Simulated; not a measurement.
Ga2Cu (P4/mmm)

Computed with DFT r2SCAN, scalar-relativistic, plane waves, PAW.

Plane waves to 500 eV, a k mesh through Γ of 16×16×8 on the computed 3-atom cell and Gaussian smearing (0.10 eV); no spin polarisation.

The structure is relaxed at this level of theory with its symmetry kept. Whether it is the stable form of this composition wasn't checked.

```
Ga Cu
1.0
     2.82023    0.00000    0.00000
     0.00000    2.82023    0.00000
     0.00000    0.00000    5.73426
Ga Cu
2 1
Direct
  0.50000 0.50000 0.28280
  0.50000 0.50000 0.71720
  0.00000 0.00000 0.00000
```

| Quantity | Value |
| --- | --- |
| Space group | P4/mmm (No. 123) |
| Volume per atom | 15.20 Å³ |
| Formation energy from the elements' standard states (uncorrected) | -0.078 eV/atom |
| Generalised Kohn–Sham band gap | none (metal) |
| Density of states at the Fermi level | 0.71 states/eV per cell |
| Löwdin character within 0.5 eV of the Fermi level | Ga 4p 63 %, Ga 4s 17 %, Cu 3d 12 %, unprojected 5 % |
| Bulk modulus | 92 GPa |
| Its pressure derivative | 5.1 |
| Bader charges (e) | Ga (2 in the cell) 0.12, Cu (1 in the cell) -0.24 |

Run times: 11 of the runs behind this took 11 s to 2.2 min of wall time each (median 2.1 min), on one thread of Intel Xeon Platinum 8259CL (Skylake/Cascade Lake), where recorded. Of these: r2SCAN single point, 2.1 min; r2SCAN cell relaxation, 2.2 min. Each time covers all that its run computed. Some hosts were shared with other jobs. The program was a development build.
